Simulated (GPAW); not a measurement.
The system is ZrO2.

```
CELL_PARAMETERS angstrom
0.00000 2.54507 2.54507
2.54507 0.00000 2.54507
2.54507 2.54507 0.00000
ATOMIC_POSITIONS crystal
Zr 0.00000 0.00000 0.00000
O 0.75000 0.75000 0.75000
O 0.25000 0.25000 0.25000
```

Measurements of this composition are mostly on another form, of space group No. 14.

- Program: GPAW 26.7.0
- Task: relaxation of cell and atoms
- Functional: RPBE
- Potentials or basis: the program's PAW data sets (release 1.2.1) made for this functional
- Cutoff: 800 eV
- Basis: pw
- k mesh: 9 × 9 × 9
- Occupations: fermi-dirac, width 0.05 eV
- Spin: no spin polarisation

At the start: pressure 6.9 GPa; volume 10.99 Å³/atom.

**Question.** Where does the relaxation end?

**Answer.** Over 3 steps the energy falls by 7.0 meV/atom and the volume is 11.30 Å³/atom (+2.9 %); space group Fm-3m (No. 225, to 0.05 Å).

The path:
```tsv
step	energy change (eV)	largest force (eV/Å)	pressure (GPa)	volume (Å³)
1	0.0000	0.0000	6.89	32.97
2	-0.0085	0.0000	5.20	33.19
3	-0.0210	0.0000	0.17	33.91
```

Final structure:
```
Zr O
1.0
     0.00000    2.56904    2.56904
     2.56904    0.00000    2.56904
     2.56904    2.56904    0.00000
Zr O
1 2
Direct
  0.00000 0.00000 0.00000
  0.75000 0.75000 0.75000
  0.25000 0.25000 0.25000
```

Caveat: the real-space grid changes only in steps as the cell moves.

Time and hardware: the RPBE cell relaxation behind this (3 atoms in its input) took 66 s of wall time on one thread of Arm Neoverse V2. The host was shared with other jobs, which can slow a run.
